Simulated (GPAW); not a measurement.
Runs of GPAW 26.7.0 on Hf. Symmetry: P6_3/mmc, No. 194, hexagonal system. Conventional cell: a = 3.197 Å, b = 3.197 Å, c = 5.058 Å, α = 90.00°, β = 90.00°, γ = 120.00°. Around Hf (site symmetry -6m2) lie 12 Hf at 3.13 to 3.20 Å. 

```csv
task,level,potentials or basis,cell,smearing,optimizer,fmax,max steps,convergence,eigensolver,gap on the mesh (eV),pressure (GPa),relaxed volume (Å³/atom)
relaxation of cell and atoms,RPBE+D3(BJ),"the program's PAW data sets (release 1.2.1) made for this functional, pw",relaxed,fermi-dirac 0.05 eV,BFGS,0.02 eV/Å,40,density=1e-05 forces=0.0001,-,none,0.1,18.25
relaxation of cell and atoms,PBEsol+D3(BJ),"PAW data sets generated in the run's folder for this functional, pw",relaxed,fermi-dirac 0.05 eV,BFGS,0.05 eV/Å,40,density=1e-05 forces=0.0001,-,none,0.3,20.88
relaxation of cell and atoms,BLYP+D3(BJ),"PAW data sets generated in the run's folder for this functional, pw",relaxed,fermi-dirac 0.05 eV,LBFGS,0.02 eV/Å,60,density=1e-05 forces=0.0001,davidson,none,0.1,(b)
band structure,LDA,"the program's PAW data sets (release 1.2.1) made for this functional, pw",as given,fermi-dirac 0.05 eV,-,-,-,-,-,-,-7.5,-
atomic charges,LDA,"the program's PAW data sets (release 1.2.1) made for this functional, pw",as given,methfessel-paxton 0.2 eV,-,-,-,-,-,none,-7.6,-
relaxation of cell and atoms,BLYP+D4,"PAW data sets generated in the run's folder for this functional, pw",relaxed,fermi-dirac 0.05 eV,BFGS,0.02 eV/Å,60,density=1e-05 forces=0.0001,davidson,none,0.0,(a)
relaxation of cell and atoms,PBEsol+D4,"PAW data sets generated in the run's folder for this functional, pw",relaxed,fermi-dirac 0.05 eV,FIRE,0.05 eV/Å,40,density=1e-05 forces=0.0001,-,none,0.3,21.45
relaxation of cell and atoms,revPBE+D4,"the program's PAW data sets (release 1.2.1) made for this functional, pw",relaxed,fermi-dirac 0.05 eV,FIRE,0.02 eV/Å,40,density=1e-05 forces=0.0001,-,none,0.0,22.61
```

Alike in all rows: no spin polarisation; k mesh 10 × 10 × 5; cutoff (eV) 600.

Question: Fill in the values left out.

Answer: (a) 22.54; (b) 21.35.

Caveats: the real-space grid changes only in steps as the cell moves (some runs); pairwise dispersion overbinds metals, which lowers pressure and volume (some runs); the volume moved by over 15 % at a fixed basis, so the end points are rough (some runs); the volume moved by -18 % from the deposited cell, more than functionals usually miss (some runs); spin-orbit coupling is left out, which moves the levels of the heavy elements (some runs); this smearing can pin the Fermi level at a band edge (some runs).

A k mesh can miss the band edges, and the runs leave out spin-orbit coupling on Hf.

A gap of «none» marks a metal or a gap under the smearing width.

Runs at the PBE level aren't shown here.

Time and hardware: 8 timed runs behind this (inputs of 2 atoms) took 33 s to 3.7 min of wall time each (median 99 s), on one thread of Arm Neoverse V1. Among them: LDA band structure, 68 s; BLYP+D3(BJ) cell relaxation, 94 s; PBEsol+D3(BJ) cell relaxation, 98 s; RPBE+D3(BJ) cell relaxation, 2.9 min; revPBE+D4 cell relaxation, 3.1 min; PBEsol+D4 cell relaxation, 3.7 min. Each time covers all that its run computed. The hosts were shared with other jobs.
